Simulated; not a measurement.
Zone-centre phonons of NbP₂: input and output

Method: DFT LDA, scalar-relativistic, plane waves, PAW.

Launched with:
```bash
dft run input.yaml --threads 4 --pin off --max-ram 12288MiB --backend cpu --events-out ev --progress --plain --runs-dir out
```

Input (bare energies are in eV):
```yaml
crystal:
  lattice:
    - [4.3892808091, -1.6124103677, 0.0106145141]
    - [4.3892808091, 1.6124103677, 0.0106145141]
    - [-3.621090066, 0.0, 6.5165584713]
  atoms:
    - { symbol: Nb, position: [0.8405370065, 0.8405370065, 0.7998453518] }
    - { symbol: Nb, position: [0.1594629935, 0.1594629935, 0.2001546482] }
    - { symbol: P, position: [0.5970155421, 0.5970155421, 0.8984055586] }
    - { symbol: P, position: [0.4029844579, 0.4029844579, 0.1015944414] }
    - { symbol: P, position: [0.1343947719, 0.1343947719, 0.5261904492] }
    - { symbol: P, position: [0.8656052281, 0.8656052281, 0.4738095508] }
basis:
  ecutwfc: 420
kpoints:
  mp_grid: { grid: [12, 12, 6] }
hamiltonian:
  xc: lda
scf:
  occupations: { method: fermi_dirac, width: 0.15 }
output:
  eigenvalues: true
phonons:
  method: dfpt
  eigenvectors: true
```

Results section of the output:
```
--- Phonons (Γ-DFPT): 9 representative perturbations + reference, on 242 of 864 k-points (Σ response iterations 27) ---
  k mesh reduced under 2 symmetry operations, with k and −k counted as one. Each operation leaves every solved displacement unchanged or reverses it
  ASR residual: 3.103e-4 → 0.000e0 eV/Å²; symmetrization residual: 7.935e-6 eV/Å²
  ASR residual per site (eV/Å²): 3.10e-4 3.10e-4 1.88e-5 1.88e-5 4.16e-5 4.16e-5
  Γ frequencies (cm⁻¹): 0.00 0.00 0.00 163.32 200.39 222.75 236.29 254.41 261.51 272.36 304.90 306.75 323.66 357.27 378.48 393.66 412.25 437.79
  non-analytic LO–TO correction: not included (Born effective charges unavailable; polar crystals: no LO–TO splitting at Γ)
```

The run took 2.1 min on 4 threads of Oxide Virtual Turin-like Processor (Zen 5), with other jobs on the host, peak memory 2.3 GiB.

In a metal, frequencies and elastic constants depend on the k mesh and the smearing, soft modes and shear constants most. A semilocal functional can close a gap that the real compound has.